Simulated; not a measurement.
**In₂Bi: course of a relaxation**

All numbers below come from DFT PBEsol, scalar-relativistic, plane waves, PAW. Run with 420 eV cutoff, 12×12×6 k-mesh, Gaussian smearing of 0.10 eV, no spin polarisation.

What was changed: biaxial strain in the a-b plane, c and atoms relaxed: +1.5 %.

Spin–orbit coupling is left out, which can shift energies with elements as heavy as these.

Command:

```bash
dft run input.yaml --threads 1 --pin off --max-ram 2560MiB --backend cpu --events-out ev --progress --plain --runs-dir out
```

Input:

```yaml
crystal:
  lattice:
    - [5.5158152348, 0.0, 0.0]
    - [-2.7579076174, 4.7768361159, 0.0]
    - [0.0, 0.0, 6.4958549663]
  atoms:
    - { symbol: In, position: [0.0, 0.0, 0.0] }
    - { symbol: In, position: [0.0, 0.0, 0.5] }
    - { symbol: In, position: [0.3333333333, 0.6666666667, 0.75] }
    - { symbol: In, position: [0.6666666667, 0.3333333333, 0.25] }
    - { symbol: Bi, position: [0.3333333333, 0.6666666667, 0.25] }
    - { symbol: Bi, position: [0.6666666667, 0.3333333333, 0.75] }
basis:
  ecutwfc: 420
kpoints:
  mp_grid: { grid: [12, 12, 6] }
hamiltonian:
  xc: pbesol
scf:
  occupations: { method: gaussian, width: 0.1 }
output:
  forces: true
  stress: true
  eigenvalues: true
relax:
  adjacent_minimum: "off"
  f_tol: 0.008
  max_steps: 40
  cell: { stress_tol: 0.015, fix: [a, b, gamma] }
```

F is the free energy. Steps run on the plane waves of an earlier cell, but the last one, and at times one on the way, on a freshly chosen basis, so a repeated geometry can differ a little in energy. The held parts of the cell keep their stress, so P needn't end at zero.

Steps:

```csv
step,F − F(1) (eV),largest force component (eV/Å),V (Å³/atom),P (GPa)
1,0.0000,0.000,28.526,-1.04
2,-0.0016,0.000,28.387,-0.84
3,-0.0019,0.000,28.313,-0.73
4,-0.0017,0.000,28.313,-0.73
```

Relaxed structure:

```
CELL_PARAMETERS angstrom
5.51582 0.00000 0.00000
-2.75791 4.77684 0.00000
0.00000 0.00000 6.44736
ATOMIC_POSITIONS crystal
In 0.00000 0.00000 0.00000
In 0.00000 0.00000 0.50000
In 0.33333 0.66667 0.75000
In 0.66667 0.33333 0.25000
Bi 0.33333 0.66667 0.25000
Bi 0.66667 0.33333 0.75000
```

The structure is hexagonal, space group P6_3/mmc (No. 194). Conventional cell: a = 5.516 Å, b = 5.516 Å, c = 6.447 Å, α = 90.00°, β = 90.00°, γ = 120.00°. In (site symmetry -3m) is surrounded by 8 In at 3.22 to 3.57 Å and 6 Bi at 3.57 Å. In (site symmetry -6m2) has 5 Bi at 3.18 to 3.22 Å and 6 In at 3.57 Å as nearest neighbours. Bi (site symmetry -6m2) is surrounded by 11 In at 3.18 to 3.57 Å.

The run converged. The run took 120 s on 1 thread of Arm Neoverse V2 (shared host), peak memory 0.73 GiB.